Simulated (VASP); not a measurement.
# GeSe: single point with PBE

The system is GeSe.

```
Ge Se
1.0
     0.00000    2.82710    2.82710
     2.82710    0.00000    2.82710
     2.82710    2.82710    0.00000
Ge Se
1 1
Direct
  0.00000 0.00000 0.00000
  0.50000 0.50000 0.50000
```

Measurements of this composition are mostly on another form, of space group No. 62.

```json
{
  "Program": "VASP 6.6.1",
  "Task": "single point",
  "Functional": "PBE",
  "Potentials or basis": "VASP PAW PBE potentials, release 64 (Ge_d, Se)",
  "Cutoff": "520 eV",
  "k mesh": "5 × 5 × 5",
  "Occupations": "gaussian, width 0.01 eV",
  "Spin": "no spin polarisation",
  "Dipole correction": "no",
  "Further INCAR settings": "ALGO = Normal; EDIFF = 1e-06; NBANDS = 17"
}
```

- Pressure: 0.2 GPa

Levels at points of the mesh, in eV from the Fermi level:
```
           k point  band 8  band 9  band 10  band 11  band 12  band 13
(0.00, 0.00, 0.00)   -1.98   -1.98    -1.98     4.30     4.30     4.30
```

It took 8.2 s on 1 thread of Intel(R) Xeon(R) Platinum 8488C (Sapphire Rapids) (shared host), peak memory 0.16 GiB.

Caveat: this odd mesh misses L, where the gap lies, so gap, dielectric constants and Born charges aren't listed.
